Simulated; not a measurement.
## TlI: what changed settings do

All trials start from this input:

```yaml
crystal:
  lattice:
    - [4.198, 0.0, 0.0]
    - [0.0, 4.198, 0.0]
    - [0.0, 0.0, 4.198]
  atoms:
    - { symbol: Tl, position: [0.0, 0.0, 0.0] }
    - { symbol: I, position: [0.5, 0.5, 0.5] }
basis:
  ecutwfc: 420
kpoints:
  mp_grid: { grid: [4, 4, 4] }
hamiltonian:
  xc: pbe
scf:
  occupations: { method: gaussian, width: 0.1 }
output:
  forces: true
  stress: true
  eigenvalues: true
```

Command:

```bash
dft run input.yaml --threads 1 --pin off --max-ram 1331MiB --backend cpu --events-out ev --progress --plain --runs-dir out
```

The run converges in 6 SCF iterations on 10 irreducible k-points: pressure 1.37 GPa, gap on the sampled k-points 1.68 eV.

Settings here are deliberately varied, not converged. Each trial's input is given as a difference from the reference's; energies are extrapolated to zero smearing where there is one, and pressure is positive in compression.

Trial 1:

```diff
 basis:
-  ecutwfc: 420
+  ecutwfc: "11 Ha"
 scf:
+  mixing: { algorithm: msr1, ndim: 6, preconditioner: kerker }
+  max_iter: 65
 output:
-  forces: true
+  forces: false
```

The run converges in 6 SCF iterations on 10 irreducible k-points: energy 65.9 meV per atom above the reference, pressure 1.41 GPa, gap on the sampled k-points 1.68 eV. It warns that the cutoff lies under the recommended one, 420 eV for these potentials.

Trial 2 (volume scaled):

```diff
 crystal:
   lattice:
-    - [4.198, 0.0, 0.0]
-    - [0.0, 4.198, 0.0]
-    - [0.0, 0.0, 4.198]
+    - [3.7764716375, 0.0, 0.0]
+    - [0.0, 3.7764716375, 0.0]
+    - [0.0, 0.0, 3.7764716375]
```

The run converges in 6 SCF iterations on 10 irreducible k-points: energy 442 meV per atom above the reference, pressure 15.26 GPa, no gap.

Time and hardware: 3 timed runs behind this (PBE single point; inputs of 2 atoms) needed 1.7 to 2.4 s of wall time each, on one thread (processor not recorded). The program was a development build.
